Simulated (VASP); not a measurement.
## BiO under changes of volume

One of the cells (20.338 Å³/atom); the others are scaled copies at fixed shape and fractional positions:

```
CELL_PARAMETERS angstrom
1.96865 1.13660 3.02970
-1.96865 1.13660 3.02970
0.00000 -2.27320 3.02970
ATOMIC_POSITIONS crystal
Bi 0.00640 0.00640 0.00640
O 0.26860 0.26860 0.26860
```

The cell comes from a database or a generator and needn't be the stable form of this composition.

| Item | Value |
| --- | --- |
| Program | VASP 6.6.1 |
| Functional | LDA |
| Potentials or basis | VASP PAW LDA potentials, release 64 (Bi_d, O) |
| Cutoff | 520 eV |
| k mesh | 8 × 8 × 8 |
| Occupations | fermi-dirac, width 0.05 eV |
| Spin | no spin polarisation |

```tsv
volume (Å³/atom)	energy over the lowest point (meV/atom)	pressure (GPa)	largest force (eV/Å)
19.524	11.60	4.3	0.036
19.931	?	?	?
20.338	0.00	0.1	0.001
20.744	1.72	-1.7	0.017
21.151	7.76	-3.3	0.032
```

Q: What does the run at 19.931 Å³/atom give?

A: Energy over the lowest point 3.11 meV/atom; pressure 2.1 GPa; largest force 0.017 eV/Å.

Worked out: A Birch-Murnaghan fit of order 2 (a polynomial in V^(-2/3)) to the other rows has its minimum at 20.39 Å³/atom with B0 = V·E''(V) = 94 GPa at fixed shape and positions, which overstates the stiffness. It gives 3.14 meV/atom at 19.931 Å³/atom, against the run's 3.11, and -dE/dV = 2.2 GPa, against 2.1.

Energies are extrapolated to zero smearing.

Caveats: an odd number of electrons without spin polarisation forces a metal; a magnetic or distorted state may lie lower.

Run times: 5 timed runs behind this (LDA equation of state; inputs of 2 atoms) took 18 to 21 s of wall time each (median 18 s), on one MPI rank of AMD EPYC 9R45 (Zen 5). Launch command: `mpirun -np 1 vasp_std > vasp.out`. The hosts were shared with other jobs.
